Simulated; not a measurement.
# TaF3: response to strain

TaF3 is deformed so: equal xy, yz and zx engineering shear strains of +2 %. What stress and forces result, by LAPW, PAW and all-electron datasets made for the crystal?

Computed with an electronic-structure code (DFT LDA, scalar-relativistic, unless a step's input says otherwise).

**1. Starting point**

The structure is cubic, space group Pm-3m (No. 221). Conventional cell: a = 3.901 Å, b = 3.901 Å, c = 3.901 Å, α = 90.00°, β = 90.00°, γ = 90.00°. Around Ta (site symmetry m-3m) lie 6 F at 1.95 Å. F (site symmetry 4/mmm) is surrounded by 2 Ta at 1.95 Å.

As a file:

```cif
data_structure
_symmetry_space_group_name_H-M 'Pm-3m'
_symmetry_Int_Tables_number 221
_cell_length_a 3.9012
_cell_length_b 3.9012
_cell_length_c 3.9012
_cell_angle_alpha 90.000
_cell_angle_beta 90.000
_cell_angle_gamma 90.000
_cell_volume 59.37
loop_
_atom_site_label
_atom_site_type_symbol
_atom_site_symmetry_multiplicity
_atom_site_Wyckoff_symbol
_atom_site_fract_x
_atom_site_fract_y
_atom_site_fract_z
_atom_site_occupancy
Ta1 Ta 1 a 0.00000 0.00000 0.00000 1
F1 F 3 d 0.50000 0.00000 0.00000 1
```

The file gives the conventional cell by its symmetry; the runs use the cell typed in the input.

Atoms are numbered in the order of the input: Ta1, F2, F3, F4.

**2. The deformed structure**

Space group Pm-3m before, R-3m after.

**3. All-electron LAPW**

Contents of input.yaml:

```yaml
crystal:
  lattice:
    - [3.9012, 0.039012, 0.039012]
    - [0.039012, 3.9012, 0.039012]
    - [0.039012, 0.039012, 3.9012]
  atoms:
    - { symbol: Ta, position: [0.0, 0.0, 0.0] }
    - { symbol: F, position: [0.5, 0.0, 0.0] }
    - { symbol: F, position: [0.0, 0.5, 0.0] }
    - { symbol: F, position: [0.0, 0.0, 0.5] }
kpoints:
  mp_grid: { grid: [7, 7, 7] }
  band_path:
    path:
      - [0.0, 0.0, 0.0]
      - [0.5, 0.5, 0.5]
      - [0.5193194925, 0.4806805075, 0.5]
      - [0.5, -0.4806805075, 0.4806805075]
      - [0.5, 0.0, 0.0]
      - [0.0, 0.0, 0.0]
      - [0.4903402537, -0.4903402537, 0.0]
      - [0.5096597463, 0.0, 0.4903402537]
      - [0.5, 0.0, 0.5]
    npoints: 5
scf:
  occupations: { method: fermi_dirac, width: 0.03 }
hamiltonian:
  xc: lda
  pseudopotentials: { kind: all_electron, lapw: { basis_error: 0.001 } }
output:
  forces: true
  stress: true
  eigenvalues: true
```

Started as:

```console
dft run input.yaml --threads 1 --pin off --max-ram 4096MiB --backend cpu --events-out ev --progress --plain --runs-dir out
```

What it wrote, cut to the lines that bear on the results:

```text
LAPW: plane waves up to 11.506 Å⁻¹, error target 1.0e-3 eV per atom; small_component_spin mean_spin; F in spheres of 0.840 Å, 9 of its electrons in bands, Dirac shells []; Ta in spheres of 1.111 Å, 45 of its electrons in bands, Dirac shells []
[...]
Pseudopotentials: kind: all_electron
Pseudopotential: Ta, LAPW, valence charge 45, Koelling and Harmon's equation, gaussian nucleus
Pseudopotential: F, LAPW, valence charge 9, Koelling and Harmon's equation, gaussian nucleus
Functional definition: SPW92
[...]
Crystal: 4 atoms, lattice volume = 59.356 Å³
Basis set: ecut = 504.3562711263532 eV, 1521 PW (Γ), exchange–correlation at level 2
Bands: 44, of which v1, the nominal top of the filled ones, is band 36 counted from 1 (35 counted from 0)
Symmetry: 12 space group operations
Space group: R-3m (ITA 166), of the structure as read, at distance tolerance 3.9e-5 Å
k-points: 44 of 343
[...]
SCF iter   1: F=—  HF=-432434.560891 eV  |F-HF|=—  |Δ(HF+E_count)|=         —  Δρ=6.17e-2  dr2=2.11e0  ethr=2.93e-3  ⟨swp⟩=2.0  Hψ=12355  notcnv=0
[...]
the basis was enlarged: its passes take 267.4 KiB over the memory plan, 1 of 1 planned eigensolver slots
[...]
SCF iter  10: F=-432433.235171 eV  HF=-432433.235171 eV  |F-HF|=2.33e-10  |Δ(HF+E_count)|=   4.07e-8  Δρ=2.96e-6  dr2=1.01e-8  ethr=2.09e-10  ⟨swp⟩=3.0  Hψ=5567  notcnv=0
[...]
NSCF: frozen V_eff on 41 k-points
SCF converged after 10 iterations
Free energy (F): -432433.235171 eV
[...]
E sigma→0 (E₀):  -432433.227251 eV
Entropy (-TS):   -0.015839 eV (-3.960 meV/atom)
Fermi energy:    11.548952 eV
[...]
--- Forces (eV/Å), atoms counted from 1 ---
  atom   1  Ta     0.00000000     0.00000000    -0.00000000
  atom   2  F      0.00000000     0.00000000    -0.00000000
  atom   3  F      0.00000000    -0.00000000     0.00000000
  atom   4  F      0.00000000     0.00000000    -0.00000000
[...]
--- Stress (GPa, compression-positive) ---
       15.506204       0.679589       0.679589
        0.679589      15.506204       0.679589
        0.679589       0.679589      15.506204
  P = ⅓ Tr σ = 15.5062 GPa (155.062 kbar)
--- Band table (eV; the first three rows and the last of 44) ---
[...]
```

Run time: 1.9 min. Hardware: 1 thread of Arm Neoverse V1, shared host; peak memory 0.7 GiB.

This run gives: pressure 15.51 GPa; no gap.

**4. PAW with frozen cores**

Contents of input.yaml:

```yaml
crystal:
  lattice:
    - [3.9012, 0.039012, 0.039012]
    - [0.039012, 3.9012, 0.039012]
    - [0.039012, 0.039012, 3.9012]
  atoms:
    - { symbol: Ta, position: [0.0, 0.0, 0.0] }
    - { symbol: F, position: [0.5, 0.0, 0.0] }
    - { symbol: F, position: [0.0, 0.5, 0.0] }
    - { symbol: F, position: [0.0, 0.0, 0.5] }
kpoints:
  mp_grid: { grid: [7, 7, 7] }
scf:
  occupations: { method: fermi_dirac, width: 0.03 }
hamiltonian:
  xc: lda
  pseudopotentials: { kind: paw }
output:
  forces: true
  stress: true
  eigenvalues: true
  efg: { contact_densities: true }
```

Started as:

```console
dft run input.yaml --threads 1 --pin off --max-ram 4096MiB --backend cpu --events-out ev --progress --plain --runs-dir out
```

What it wrote:

```text
Ta: output.efg is read without spin–orbit coupling, which moves field gradients at and beside such atoms by some per cent and up to a factor of two; PAW files take it under magnetization.noncollinear and magnetization.spin_orbit
Engine: dft
Pseudopotentials: kind: paw
Pseudopotential: Ta, paw, valence charge 13, recommended cutoff 420 eV (normal)
Pseudopotential: F, paw, valence charge 7, recommended cutoff 420 eV (normal)
[... 1 set-up line as earlier in the session ...]
  exchange = slater_x
  correlation = pw_c
Crystal: 4 atoms, lattice volume = 59.356 Å³
Basis set: ecut = 420 eV, 1171 PW (Γ)
Bands: 21, of which v1, the nominal top of the filled ones, is band 17 counted from 1 (16 counted from 0)
[... 2 set-up lines as earlier in the session ...]
k-points: 44 of 343
Non-local potential: Ta, projectors of the file, l = 0: 3, l = 1: 2, l = 2: 2, l = 3: 1
Non-local potential: F, projectors of the file, l = 0: 2, l = 1: 2, l = 2: 1
PAW form: soft (Blöchl's): semilocal exchange-correlation on the pseudo side does not see the compensation charge
PAW frozen core: Ta, regenerated for the run's functional, and the local potential with it (the file was generated under x = pbe(κ = 0.804, μ = 0.2195149727645171), c = pbe(β = 0.06672455060314922))
PAW frozen core: F, regenerated for the run's functional, and the local potential with it (the file was generated under x = pbe(κ = 0.804, μ = 0.2195149727645171), c = pbe(β = 0.06672455060314922))
PAW one-centre angular grid: Ta, 590 points (default); XC on 64 Gauss nodes
PAW one-centre angular grid: F, 110 points (default); XC on 64 Gauss nodes
Initial density: superposition of atomic densities (neutral atoms: chi_scale 0, normalization atom), corrected by the library's trained network
Initial wavefunctions: pseudopotential atomic-orbital guess
Functional: x = slater, c = lda
SCF iter   1: F=—  HF=-12064.849789 eV  |F-HF|=—  |Δ(HF+E_count)|=         —  Δρ=2.00e-2  dr2=1.60e-1  ethr=1.77e-3  ⟨swp⟩=6.0  Hψ=4478  notcnv=0
preconditioner: auto → LDOS  [metal: Δε(μ)=0.014 eV  Ē_g=15.138 eV  σ=0.030 eV  W_gap=0.12  n_scr=18 (ndim 8)  ℏωp=24.6 eV  f_vac=0.262  D(μ)=5.77/eV (n_scr^D=80)  β→1.0]
SCF iter   2: F=—  HF=-12064.810928 eV  |F-HF|=—  |Δ(HF+E_count)|=   3.89e-2  Δρ=7.71e-3  dr2=2.08e-2  ethr=4.71e-4  ⟨swp⟩=2.2  Hψ=1916  notcnv=0  defer=5
SCF iter   3: F=—  HF=-12064.806212 eV  |F-HF|=—  |Δ(HF+E_count)|=   4.72e-3  Δρ=4.08e-3  dr2=8.92e-3  ethr=6.12e-5  ⟨swp⟩=2.2  Hψ=1620  notcnv=0  defer=5
SCF iter   4: F=—  HF=-12064.804367 eV  |F-HF|=—  |Δ(HF+E_count)|=   1.84e-3  Δρ=1.46e-3  dr2=1.57e-3  ethr=2.62e-5  ⟨swp⟩=2.2  Hψ=1454  notcnv=0  defer=5
SCF iter   5: F=—  HF=-12064.803973 eV  |F-HF|=—  |Δ(HF+E_count)|=   3.94e-4  Δρ=3.39e-4  dr2=5.68e-5  ethr=4.61e-6  ⟨swp⟩=2.2  Hψ=1383  notcnv=0  defer=5
SCF iter   6: F=—  HF=-12064.803965 eV  |F-HF|=—  |Δ(HF+E_count)|=   7.97e-6  Δρ=9.49e-5  dr2=1.37e-5  ethr=1.67e-7  ⟨swp⟩=2.5  Hψ=1551  notcnv=0  defer=5
SCF iter   7: F=—  HF=-12064.803966 eV  |F-HF|=—  |Δ(HF+E_count)|=   1.34e-6  Δρ=4.79e-5  dr2=2.76e-6  ethr=4.02e-8  ⟨swp⟩=1.6  Hψ=980  notcnv=0  defer=5
SCF iter   8: F=-12064.803967 eV  HF=-12064.803967 eV  |F-HF|=7.00e-9  |Δ(HF+E_count)|=   3.35e-7  Δρ=6.08e-6  dr2=1.62e-8  ethr=2.94e-10  ⟨swp⟩=4.4  Hψ=4109  notcnv=0
SCF 1 converged in 8 iterations: F = -12064.803967 eV  dr2 = 1.62e-8
SCF converged after 8 iterations
Free energy (F): -12064.803967 eV
Harris-Foulkes:  -12064.803967 eV  (|F-HF|=7.00e-9)
Internal energy: -12064.788092 eV  (E = F + TS)
E sigma→0 (E₀):  -12064.796029 eV
Entropy (-TS):   -0.015875 eV (-3.969 meV/atom)
Fermi energy:    9.670611 eV
--- Per-component energies (eV) ---
  E_band       = -384.588426
  E_kinetic    = 992.065769
  E_local      = -3351.206887  (includes V_loc(G=0)·N_el)
  E_nonlocal   = 250.006703
  E_hartree    = 1276.286409
  E_xc         = -450.239598
  E_vxc        = -506.094388  (∫ρ·V_xc dr)
  E_paw        = -8714.167130  (= ΣΔE_a)
  E_vpaw       = -321.942722  (= ΣTr[D̂ρ^β])
  E_aug_tail   = 0.005957  (compensation charges beyond the density's cutoff)
  E_ewald      = -2068.137972
  E_core_change = 0.598658  (= ΣΔE_core)
  E_smearing   = -0.015875  (= −TS)
  E_closure    = -0.000000  (closes the sum)
  Σ components = -12064.803967   (vs F -12064.803967, Δ=0.00e0)
--- Forces (eV/Å), atoms counted from 1 ---
  atom   1  Ta     0.00000000     0.00000000     0.00000000
  atom   2  F     -0.00000000     0.00000000    -0.00000000
  atom   3  F      0.00000000     0.00000000    -0.00000000
  atom   4  F     -0.00000000     0.00000000    -0.00000000
  max |Σ_I F_I| component: 9.47e-30 eV/Å
--- Stress (GPa, compression-positive) ---
       15.569417       0.685736       0.685736
        0.685736      15.569417       0.685736
        0.685736       0.685736      15.569417
  P = ⅓ Tr σ = 15.5694 GPa (155.694 kbar)
--- PAW observables at the nuclei: V_zz in 10²¹ V/m², potentials from the cell's mean, atoms counted from 1 ---
  atom   1  Ta V_zz =    -2.481522   η = 0.0000   by run symmetry: allowed
            electrostatic potential = -14486.468671 V   contact ρ = 8123557.491880 e/Å³
  atom   2  F  V_zz =    +7.001630   η = 0.0130   by run symmetry: allowed
            electrostatic potential = -736.886975 V   contact ρ = 3084.234218 e/Å³
  atom   3  F  V_zz =    +7.001630   η = 0.0130   by run symmetry: allowed
            electrostatic potential = -736.886975 V   contact ρ = 3084.234218 e/Å³
  atom   4  F  V_zz =    +7.001630   η = 0.0130   by run symmetry: allowed
            electrostatic potential = -736.886975 V   contact ρ = 3084.234218 e/Å³
--- Band table (eV; the first three rows and the last of 44) ---
  k-point 0: bands = ["-60.4208", "-27.3075", "-27.2606", "-27.2606", "-18.9137", "-18.5871", "-18.5871", "-0.4509", "-0.3827", "-0.3827", "0.4995", "0.4995", "0.5478", "0.6243", "0.6246", "0.6246", "8.3659", "8.4219", "8.4219", "9.0710", "12.2800"]
  k-point 1: bands = ["-60.4206", "-27.3560", "-27.2826", "-27.2594", "-18.8540", "-18.5858", "-18.4185", "-0.7974", "-0.4176", "-0.3752", "0.2685", "0.4087", "0.4282", "0.5344", "0.5518", "0.6265", "8.4215", "8.6930", "8.7283", "9.3752", "12.3051"]
  k-point 2: bands = ["-60.4200", "-27.5038", "-27.2853", "-27.2568", "-18.8105", "-18.5827", "-17.9337", "-1.9152", "-0.3880", "-0.3499", "-0.0137", "0.1285", "0.1389", "0.4686", "0.5325", "0.6306", "8.4635", "9.3867", "9.4170", "10.1523", "12.3591"]
  k-point 43: bands = ["-60.4167", "-27.6466", "-27.5819", "-27.5815", "-17.5008", "-17.4864", "-17.4819", "-2.8108", "-2.8095", "-2.7729", "-1.5733", "-1.5189", "-1.4978", "1.1669", "1.1744", "1.1890", "11.2682", "11.3211", "11.3578", "13.2541", "15.8990"]
```

It took 5.1 s on 1 thread of Arm Neoverse V1, shared host; peak memory 0.38 GiB.

In short: pressure 15.57 GPa; no gap; Vzz Ta1 -2.48 (η = 0.00), F2 7.00 (η = 0.01) (10²¹ V/m²).

**5. Datasets made for this crystal**

Changes to input.yaml since step 4:

```diff
@@ -16,3 +16,3 @@
   xc: lda
-  pseudopotentials: { kind: paw }
+  pseudopotentials: { kind: all_electron, datasets: crystal }
 output:
```

Started as:

```console
dft run input.yaml --threads 1 --pin off --max-ram 4096MiB --backend cpu --events-out ev --progress --plain --runs-dir out
```

What it wrote, cut to the lines that bear on the results:

```text
[...]
band count auto-derived: 30 (N_el = 48.0; filled up to band 24; 29 by the electrons, moments and atoms)
Ta: output.efg is read without spin–orbit coupling, which moves field gradients at and beside such atoms by some per cent and up to a factor of two; PAW files take it under magnetization.noncollinear and magnetization.spin_orbit
[...]
[... 1 set-up line as earlier in the session ...]
Pseudopotential: Ta, paw, valence charge 27, recommended cutoff 540 eV (normal), Koelling and Harmon's equation, gaussian nucleus
Pseudopotential: F, paw, valence charge 7, recommended cutoff 540 eV (normal), Koelling and Harmon's equation, gaussian nucleus
[... 1 set-up line as earlier in the session ...]
[...]
Crystal: 4 atoms, lattice volume = 59.356 Å³
Basis set: ecut = 540 eV, 1725 PW (Γ)
Bands: 30, of which v1, the nominal top of the filled ones, is band 24 counted from 1 (23 counted from 0)
[... 1 set-up line as earlier in the session ...]
[...]
--- Stress (GPa, compression-positive) ---
       15.507200       0.679654       0.679654
        0.679654      15.507200       0.679654
        0.679654       0.679654      15.507200
  P = ⅓ Tr σ = 15.5072 GPa (155.072 kbar)
--- PAW observables at the nuclei: V_zz in 10²¹ V/m², potentials from the cell's mean, atoms counted from 1 ---
  atom   1  Ta V_zz =    -2.064823   η = 0.0000   by run symmetry: allowed
            electrostatic potential = -14479.971273 V   contact ρ = 8119421.795400 e/Å³
  atom   2  F  V_zz =    +7.008258   η = 0.0130   by run symmetry: allowed
            electrostatic potential = -734.799729 V   contact ρ = 3085.222057 e/Å³
  atom   3  F  V_zz =    +7.008258   η = 0.0130   by run symmetry: allowed
            electrostatic potential = -734.799729 V   contact ρ = 3085.222057 e/Å³
  atom   4  F  V_zz =    +7.008258   η = 0.0130   by run symmetry: allowed
            electrostatic potential = -734.799729 V   contact ρ = 3085.222057 e/Å³
--- Band table (eV; the first three rows and the last of 44) ---
[...]
```

Run time: 31 s. Hardware: 1 thread of Arm Neoverse V1, shared host; peak memory 0.81 GiB.

In short: pressure 15.51 GPa; no gap; Vzz Ta1 -2.06 (η = 0.00), F2 7.01 (η = 0.01) (10²¹ V/m²).

**6. Side by side**

Stress (GPa, compression positive):

```csv
method,xx,yy,zz,yz,xz,xy
LAPW,15.51,15.51,15.51,0.68,0.68,0.68
PAW,15.57,15.57,15.57,0.69,0.69,0.69
crystal datasets,15.51,15.51,15.51,0.68,0.68,0.68
```

| method | pressure (GPa) | Vzz Ta1 (10²¹ V/m²) | Vzz F2 (10²¹ V/m²) | SCF cycles, by the record's count |
| --- | --- | --- | --- | --- |
| LAPW | 15.51 | – | – | 10 |
| PAW | 15.57 | -2.48 | 7.00 | 8 |
| crystal datasets | 15.51 | -2.06 | 7.01 | 10 |

**7. Outcome**

```
                                 quantity                                              value
                                 pressure  LAPW 15.51, PAW 15.57, crystal datasets 15.51 GPa
largest shear or deviatoric stress (LAPW)                                           0.68 GPa
```

The largest part of the stress beyond the pressure is 0.68 GPa in size; the atoms are carried along and not relaxed. No run of the undeformed cell stands beside it, so pressure and stress hold what the given cell had before the change, as far as its symmetry allows. PAW: stress within 0.07 GPa of LAPW. Crystal datasets: stress within 0.01 GPa of LAPW. Spin-orbit coupling is left out, though the cell holds Ta; in elements this heavy it can shift bands and gaps by tenths of an eV.
